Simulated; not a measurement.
CaF2:

```
Ca F
1.0
     3.53250    0.00000    0.00000
     0.00000    4.16744    0.00000
     0.00000    0.00000    5.97778
Ca F
2 4
Direct
  0.00000 0.85503 0.20191
  0.00000 0.14497 0.70191
  0.50000 0.91036 0.48008
  0.00000 0.36682 0.35101
  0.00000 0.63318 0.85101
  0.50000 0.08964 0.98008
```

The cell comes from a database or a generator and needn't be the stable form of this composition.

| Quantity | Value |
| --- | --- |
| Program | unnamed code |
| Task | relaxation of cell and atoms |
| Functional | PBEsol |
| Potentials or basis | built-in PAW |
| Cutoff | 420 eV (not typed: the program's choice for these potentials) |
| k mesh | 8 × 7 × 5 |
| Occupations | fermi-dirac, width 0.05 eV |
| Spin | no spin polarisation |

At the start: volume 14.67 Å³/atom.

Task: How do energy, volume and symmetry change on relaxing?

Result: It ends after 7 steps and the volume is 13.96 Å³/atom (-4.8 %); space group Pmc2_1 (No. 26, to 0.05 Å).

The path:
```csv
step,energy change (eV),largest force (eV/Å),volume (Å³)
1,0.0000,0.1110,88.00
2,-0.0595,0.0196,84.32
3,-0.0609,0.0150,84.02
4,-0.0609,0.0052,84.05
5,-0.0501,0.0053,84.05
6,-0.0516,0.0043,83.73
7,-0.0505,0.0041,83.73
```

Final structure:
```yaml
crystal:
  lattice:
    - [3.47010, 0.00000, 0.00000]
    - [0.00000, 4.10659, 0.00000]
    - [0.00000, 0.00000, 5.87600]
  atoms:
    - { symbol: Ca, position: [0.00000, 0.85570, 0.20215] }
    - { symbol: Ca, position: [0.00000, 0.14430, 0.70215] }
    - { symbol: F, position: [0.50000, 0.91143, 0.47956] }
    - { symbol: F, position: [0.00000, 0.36747, 0.35129] }
    - { symbol: F, position: [0.00000, 0.63253, 0.85129] }
    - { symbol: F, position: [0.50000, 0.08857, 0.97956] }
```

Caveat: the plane-wave basis is chosen anew once the cell has moved, so the energies of steps on either side of that aren't comparable; the pressure holds a Pulay correction of +0.6 GPa for the finite cutoff; the PAW data sets come from PBE, with cores solved anew for the run's functional, which leaves a small shift of forces and pressure.

Timing: a run of the PBEsol cell relaxation behind this (6 atoms in its input) needed 53 s of wall time on one thread of Intel Xeon at 2.3 GHz, with a peak memory of 0.42 GiB. Command: `dft run input.yaml --threads 1 --pin off --max-ram 3584MiB --backend cpu --events-out ev --progress --plain --runs-dir out`. The host was shared, so the time is rough. The program was a development build.
